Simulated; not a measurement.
**Moments of TaCo$_{2}$ against volume**

Method: DFT PBE, scalar-relativistic, plane waves, PAW.

```
CELL_PARAMETERS angstrom
0.00000 3.35500 3.35500
3.35500 0.00000 3.35500
3.35500 3.35500 0.00000
ATOMIC_POSITIONS crystal
Ta 0.50000 0.50000 0.50000
Ta 0.75000 0.75000 0.75000
Co 0.12500 0.12500 0.12500
Co 0.62500 0.12500 0.12500
Co 0.12500 0.12500 0.62500
Co 0.12500 0.62500 0.12500
```

* plane-wave cutoff: 420 eV
* Γ-centred k-mesh: 10×10×10
* occupation rule: Gaussian smearing, 0.1 eV
* list of starting moments (μB, in atom order): 0 0 3 3 3 3
* check for lower electronic states after the SCF: off

The cell is scaled evenly at fixed fractional positions, V₀ being the volume of the cell shown; start: ferromagnetic. The states are those that the runs reached from these starts; a lower one can exist. Energies are extrapolated to zero smearing.

Site moments are spin moments in atom-centred spheres that scale with the neighbour distance.

```tsv
V/V₀	E above lowest (meV/atom)	P (GPa)	cell moment (μB)	site moments (μB)
0.800	619.7	93.8	0.00	none over 0.05
0.860	275.0	54.9	0.00	none over 0.05
0.920	?	?	?	?
0.960	22.5	13.1	1.10	Co +0.30 (×4)
1.000	0.0	1.7	1.29	Co +0.35 (×4)
1.040	9.6	-7.4	1.47	Ta -0.06 (×2), Co +0.41 (×4)
1.100	70.6	-17.8	1.80	Ta -0.09 (×2), Co +0.52 (×4)
1.180	?	?	?	?
```

**Question.** Fill in the withheld rows.

**Answer.** The withheld rows:

```json
{"V/V₀": "0.920", "E above lowest (meV/atom)": "85.0", "P (GPa)": "27.1", "cell moment (μB)": "0.86", "site moments (μB)": "Co +0.23 (×4)"}
{"V/V₀": "1.180", "E above lowest (meV/atom)": "214.8", "P (GPa)": "-25.7", "cell moment (μB)": "3.35", "site moments (μB)": "Ta -0.13 (×2), Co +0.97 (×4)"}
```

Cost: 8 runs of about 6.3 core-minutes in all, on Arm Neoverse V2 (shared hosts).